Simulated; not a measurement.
## ¹⁷O NMR of the central transition in In2Si2O7

Cell: a COD entry, its atoms then relaxed with PBE in this cell.

```xyz
11
Lattice="3.3130 -4.3020 0.0000 3.3130 4.3020 0.0000 -1.0540 0.0000 4.5875" Properties=species:S:1:pos:R:3 pbc="T T T"
In    3.3130   -1.6669    0.0000
In    3.3130    1.6669    0.0000
Si    1.0363    0.0000    1.8857
Si    4.5357    0.0000    2.7018
O    -0.5270    0.0000    2.2937
O     1.8399    0.0000    3.2986
O     3.7321    0.0000    1.2889
O     1.3371    1.3549    1.0156
O     4.2349    1.3549    3.5718
O     4.2349   -1.3549    3.5718
O     1.3371   -1.3549    1.0156
```

Atom numbers follow the list; atoms alike are taken as one site, whose name carries the number of the first.

Computed with an electronic-structure code: DFT, PBE, plane waves and PAW (field gradients read without the response of the frozen cores, which leaves them typically 4 to 6 % off), scalar-relativistic, 420 eV cutoff, Γ-centred 5×5×5 k-points, Fermi–Dirac smearing 0.02 eV.

¹⁷O has I = 5/2 and Q = -25.58 mb (Pyykkö 2018); at 16.4 T its Larmor frequency is ν₀ = 94.7 MHz. Only the quadrupole interaction is simulated: positions count from each site's isotropic chemical shift, and J coupling is left out, as are shift anisotropy and dipolar coupling, which fast spinning averages.

Task: What does the ¹⁷O spectrum (fast magic-angle spinning) show for each site?

Result: 

```csv
site,first shell,C_Q (MHz),η,P_Q (MHz),δ_QIS (ppm),breadth (kHz)
O5,"2 Si at 1.62 Å, angle 180°",-6.11,0.12,6.12,-25.1,5.27
O6,"1 Si at 1.63 Å, 2 In at 2.15 Å",4.93,0.46,5.10,-17.4,3.83
O8,"1 Si at 1.64 Å, 2 In at 2.11–2.24 Å",4.71,0.58,4.96,-16.5,3.62
```

δ_QIS = −(ν_Q²/30ν₀²)[I(I+1) − 3/4](1 + η²/3) × 10⁶ ppm with ν_Q = 3|C_Q|/[2I(2I−1)]; it falls as 1/B₀² in ppm, and the breadth as 1/B₀ in kHz.

At O6 and O8 V_zz stands upright on the plane through its three neighbours (within 9°) in each case. At O5 V_zz points along the line of its two bonds (within 5°).

At this cell the PBE pressure is 7 GPa, so with PBE the cell would grow if it were relaxed. Without spin–orbit coupling (the program notes it for In) the gradients can shift by some per cent, and by up to a factor of two, as the program warns.

Timing: the run behind this (11 atoms in its input) needed 33 s on one thread of Intel Xeon Platinum 8375C (Ice Lake), with a peak memory of 0.59 GiB. The command was `dft run input.yaml --threads 1 --pin off --max-ram 3072MiB --backend cpu --events-out ev --progress --plain --runs-dir out`. The host was shared, so the time is rough. The program was a development build.
